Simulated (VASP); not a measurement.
TlCu2S2 (Thalcusite):

```
CELL_PARAMETERS angstrom
-1.88855 1.88855 6.68955
1.88855 -1.88855 6.68955
1.88855 1.88855 -6.68955
ATOMIC_POSITIONS crystal
Tl 0.00000 0.00000 0.00000
Cu 0.25000 0.75000 0.50000
Cu 0.75000 0.25000 0.50000
S 0.64000 0.64000 0.00000
S 0.36000 0.36000 0.00000
```

Base run:

* Program: VASP 6.6.1
* Functional: RPBE
* Potentials or basis: VASP PAW PBE potentials, release 64 (Tl_d, Cu, S)
* Cutoff: 520 eV
* k mesh: 7 × 7 × 7
* Occupations: fermi-dirac, width 0.05 eV
* Spin: no spin polarisation

Its results: pressure 2.4 GPa; largest force 0.619 eV/Å.

Problem. After a change of settings the same cell gave: pressure -0.4 GPa; largest force 0.728 eV/Å. Which change was it?
A. functional from RPBE to revPBE
B. functional from RPBE to LDA; potentials or basis from VASP PAW PBE potentials, release 64 (Tl_d, Cu, S) to VASP PAW LDA potentials, release 64 (Tl_d, Cu, S)
C. functional from RPBE to r2SCAN; further incar settings from ALGO = Fast; EDIFF = 1e-06; NBANDS = 32 to ALGO = Normal; EDIFF = 1e-06; NBANDS = 32
D. functional from RPBE to PBE

Solution. D.

PBE binds more tightly than RPBE, so the same cell stands under less pressure.

Caveats: the run has no spin polarisation; the PAW data sets were made with another functional, which shifts forces and pressure a little (some runs).

Time and hardware: 9 timed runs behind this (inputs of 5 atoms) took 12 to 45 min of wall time each (median 13 min), on one MPI rank of Intel Xeon 6975P-C (Granite Rapids). Of these: LDA band structure, 12 min; PBE band structure, 13 min; RPBE band structure, 13 min; r2SCAN band structure, 45 min. This isn't a like-for-like benchmark. The hosts were shared, so the times are rough.
